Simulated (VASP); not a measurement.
The system is TiCl3.

```xyz
8
Lattice="3.0183 1.7426 5.8626 -3.0183 1.7426 5.8626 0.0000 -3.4852 5.8626" Properties=species:S:1:pos:R:3 pbc="T T T"
Ti    0.0000    0.0000    5.8633
Ti    0.0000    0.0000   11.7244
Cl   -0.9398    1.7438    7.2593
Cl   -1.0403   -1.6858    7.2593
Cl    1.9801   -0.0580    7.2593
Cl    0.9398   -1.7438   10.3284
Cl    1.0403    1.6858   10.3284
Cl   -1.9801    0.0580   10.3284
```

Base run:

```yaml
Program: VASP 6.6.1
Functional: PBE
Dispersion: D3(BJ)
Potentials_or_basis: VASP PAW PBE potentials, release 64 (Ti_sv, Cl)
Cutoff: 520 eV
k_mesh: 5 × 5 × 5
Occupations: fermi-dirac, width 0.05 eV
Spin: collinear spin, antiferromagnetic start
Starting_moments: "[1.0, -1.0, 0.0, 0.0, 0.0, 0.0, 0.0, 0.0] μB"
Hubbard_terms: Ti d U = 1.0 eV
```

Its results: band gap on the k mesh none (metal or under the smearing width); pressure 0.0 GPa; net moment 0.00 μB per cell; site moments Ti +0.71, -0.71; Cl +0.00, -0.00 μB; largest force 0.006 eV/Å.

The run is repeated on the same cell with these changes: spin from collinear spin, antiferromagnetic start to collinear spin, ferromagnetic start; moments at the start from [1.0, -1.0, 0.0, 0.0, 0.0, 0.0, 0.0, 0.0 to [1.0, 1.0, 0.0, 0.0, 0.0, 0.0, 0.0, 0.0]. What comes out?

Band gap on the k mesh 0.42 eV, indirect (least direct gap 0.52 eV); pressure 0.1 GPa; net moment 2.00 μB per cell; site moments Ti +0.86; Cl -0.01 μB; largest force 0.072 eV/Å.

Caveats: pairwise dispersion overbinds metals, which lowers pressure and volume (some runs); an odd mesh through Γ misses points on the zone boundary, where band edges often lie (some runs).

Time and hardware: of two timed runs behind this (PBE+D3(BJ)+U single point; inputs of 8 atoms), the shorter took 9.8 min of wall time and the longer 11 min, on one MPI rank of Intel Xeon Platinum 8559C (Emerald Rapids). Launch command: `mpirun -np 1 vasp_std > vasp.out`. The hosts were shared with other jobs.
